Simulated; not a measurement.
## LiTaO3 — 181Ta NMR of the central transition

Cell: a structure deposited in the COD.

Space group R3c:H (No. 161); a = 5.1533, c = 13.7806 Å, γ = 120.00°.

| site | Wyckoff | site symmetry | x | y | z |
| --- | --- | --- | --- | --- | --- |
| Li | 6a | 3. | 0.0000 | 0.0000 | 0.7091 |
| Ta | 6a | 3. | 0.0000 | 0.0000 | 0.0000 |
| O | 18b | 1 | 0.0403 | 0.3242 | 0.5918 |

One atom of each set is listed; the run and its k-mesh use a cell of 10 atoms with edges of 5.47, 5.47, 5.47 Å.

The numbers come from a DFT calculation (PBE, plane waves and PAW, scalar-relativistic, 420 eV cutoff, Γ-centred 7×7×7 k-points, Fermi–Dirac smearing 0.02 eV).

181Ta has I = 7/2 and Q = 3170 mb (Pyykkö 2018); at 11.7 T its Larmor frequency is ν₀ = 60.4 MHz (from the bare nuclear moment; shielding lowers the observed one by a per cent or two). Only the quadrupole interaction is simulated: positions count from each site's isotropic chemical shift, and shift anisotropy, dipolar and J coupling are left out.

**Question.** Simulate the second-order pattern (static powder, Gaussian broadening 20 kHz) of site Ta (6 O at 1.95–2.02 Å).

**Answer.** The calculation gives C_Q = -56.9 MHz and η = 0.00, so ν_Q = 4.07 MHz and the centre of gravity lies at -2267 ppm (-137 kHz).

(offset (kHz), height): (-496.2, 0), (-461.8, 89), (-427.3, 100), (-392.8, 64), (-358.4, 51), (-323.9, 45), (-289.4, 41), (-254.9, 39), (-220.5, 36), (-186.0, 35), (-151.5, 34), (-117.1, 34), (-82.6, 33), (-48.1, 33), (-13.7, 32), (20.8, 26), (55.3, 27), (89.7, 29), (124.2, 32), (158.7, 36), (193.1, 45), (227.6, 71), (262.1, 63), (296.5, 0)

An axis of threefold or higher order runs through Ta, so V_zz lies along it and η is zero.

At this cell the principal stresses reach 6 GPa in size with PBE, which can matter for small gradients. The largest force is 0.6 eV/Å, so the atoms aren't at the calculated equilibrium and relaxing them would move these values. Without spin–orbit coupling the gradients at and beside Ta can be off by some per cent, at some sites by more. With these PAW files V_zz is typically within 2 to 3 % of all-electron values, but misses above 10 % occur on Ta.

The run behind this (10 atoms in its input) took 5.4 s of wall time on 4 threads of Intel Xeon 6975P-C (Granite Rapids), with a peak memory of 0.61 GiB. Launch command: `dft run input.yaml --threads 4 --pin off --max-ram 8192MiB --backend cpu --events-out ev --progress --plain --runs-dir out`. The host was shared, and the program was a development build.
